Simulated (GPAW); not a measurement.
HoBi in GPAW: convergence with convergence criteria

Input of the first run (convergence criteria density=0.001 energy=0.01 eigenstates=0.0001); the others differ in this setting and in those tied to it:

run.py

```python
from ase.dft.bandgap import bandgap
from ase.io import read, write
from ase.units import GPa
from gpaw import GPAW, PW

atoms = read('POSCAR')
atoms.set_initial_magnetic_moments([0.0, 4.0])

calc = GPAW(mode=PW(800),
            xc='PBE',
            kpts={'size': (6, 6, 6), 'gamma': True},
            occupations={'name': 'fermi-dirac', 'width': 0.05},
            nbands=33,
            convergence={'density': 0.001, 'energy': 0.01, 'eigenstates': 0.0001},
            maxiter=100,
            txt='gpaw.txt')
atoms.calc = calc
energy = atoms.get_potential_energy()
forces = atoms.get_forces()
stress = atoms.get_stress()
calc.write('gs.gpw')
write('result.traj', atoms)
print(f'Energy: {energy:.6f} eV')
print('Forces (eV/A):')
print(forces.round(4))
print('Stress (GPa):', (stress / GPa).round(3))
print('Moments:', calc.get_magnetic_moments().round(3))
print('Fermi level:', round(calc.get_fermi_level(), 4), 'eV')
print(f'Gap: {bandgap(calc)[0]:.4f} eV, direct: {bandgap(calc, direct=True)[0]:.4f} eV')
```

File POSCAR:

```
HoBi
1.0
    0.0000000000      3.1140000000      3.1140000000
    3.1140000000      0.0000000000      3.1140000000
    3.1140000000      3.1140000000      0.0000000000
Bi Ho
1 1
Direct
    0.5000000000      0.5000000000      0.5000000000
    0.0000000000      0.0000000000      0.0000000000
```

Potentials or basis: GPAW PAW data sets (gpaw-data 1.2.1), pw.

Command:

```console
$ OMP_NUM_THREADS=1 python run.py
```

Hardware: 1 thread of Arm Neoverse N1 (shared host).

| convergence criteria | energy less the tightest run, at zero smearing (meV/atom) | SCF cycles | CPU time (s) | peak memory (GiB) |
| --- | --- | --- | --- | --- |
| density=0.001 energy=0.01 eigenstates=0.0001 | 0.07 | 10 | 140 | 0.28 |
| default | 0.00 | 13 | 180 | 0.28 |
| density=1e-05 energy=1e-05 | 0.00 | 16 | 200 | 0.28 |
| density=1e-05 forces=0.0001 | 0.00 | 17 | 220 | 0.28 |
| density=1e-06 energy=1e-06 eigenstates=1e-10 | 0.00 | 18 | 230 | 0.28 |

Against the tightest run, the energy stays within 1 meV/atom from density=0.001 energy=0.01 eigenstates=0.0001 on. The tightest run that finished is the yardstick and may itself not be fully converged.

Caveat, for the tightest run too: one-centre terms of the f shell are cut off; the magnetic or orbital state may not be the lowest; spin-orbit coupling is left out, which moves the levels of the heavy elements; without U or exact exchange the f levels are misplaced, which can close gaps and shift moments and volumes. The state reached can hang on the start; a lower one may exist.
